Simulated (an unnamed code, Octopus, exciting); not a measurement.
# ZnAg: 3 runs at one level of theory

```xyz
2
Lattice="3.1560 0.0000 0.0000 0.0000 3.1560 0.0000 0.0000 0.0000 3.1560" Properties=species:S:1:pos:R:3 pbc="T T T"
Ag    0.0000    0.0000    0.0000
Zn    1.5780    1.5780    1.5780
```

Alike in all runs: task single point; functional PBEsol; k mesh 8 × 8 × 8; occupations fermi-dirac, width 0.05 eV; no spin polarisation; no spin-orbit coupling.

```csv
program and potentials,plane-wave cutoff (eV),notes,band gap (eV)
"exciting, all-electron LAPW+lo, shipped species files, valence relativity iora*",-,-,no gap
"Octopus, pseudodojo_pbesol (PseudoDojo 0.4, PBEsol)",-,-,no gap
"unnamed code, all-electron LAPW, scalar-relativistic",-,-,no gap
```

None finds a gap.

Differences between rows come from potentials, basis sets and numerical settings, since the functional is the same but for its coding. Runs on potential files found faulty are left out.
